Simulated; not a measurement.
## RbBe₂F₅, a database entry at a rescaled volume

```yaml
crystal:
  lattice:
    - [3.95824, 2.33705, 0.00000]
    - [3.99496, -2.33705, 0.00000]
    - [0.10645, -0.03429, -6.09842]
  atoms:
    - { symbol: F, position: [0.32300, 0.31500, 0.20000] }
    - { symbol: F, position: [0.58400, 0.91600, 0.47500] }
    - { symbol: Be, position: [0.69500, 0.60500, 0.58700] }
    - { symbol: F, position: [0.66100, 0.67300, 0.82500] }
    - { symbol: F, position: [0.03400, 0.36600, 0.53300] }
    - { symbol: Be, position: [0.36000, 0.26000, 0.43700] }
    - { symbol: F, position: [0.47000, 0.48000, 0.53000] }
    - { symbol: Rb, position: [0.00000, 0.00000, 0.00000] }
```

Method: PBE, no spin polarisation; PAW, plane waves to 420 eV, 5×5×3 (shifted by 0.5, 0, 0.5 steps) mesh, fermi-dirac occupations (width 0.0631 eV), atoms fixed.

Electronic structure: The gap on the k mesh is 7.24 eV; the mesh may miss the band edges, so the true gap of this level can be smaller.
Forces: The largest is on F1: 2.01 eV/Å, components (0.18, -0.29, 1.98). It makes 177° with the line to a nearest neighbour, Be6 at 1.46 Å, pointing away from it.
Formation energy: -3.03 eV an atom against the elements' usual phases (free molecules for gases, crystals otherwise, with no correction for O₂ or N₂), so it is bound against them; other compounds may still compete. Relaxing would lower it.
Stress: The pressure is 15.3 GPa (compression positive), so with the atoms held at these fractions the cell would first expand; the forces are large, so a full relaxation may end otherwise. The principal stresses 13.0, 15.9, 16.9 GPa differ, so its shape would change too.

Origin: a database entry at a rescaled volume. Caveats: an odd or shifted mesh can miss the band edges, so this level's true gap may be smaller; forces this large suggest misplaced atoms in the database entry; atoms or cell far from equilibrium.

The run behind this (8 atoms in its input) took 74 s of wall time on one thread (processor not recorded). The program was a development build.
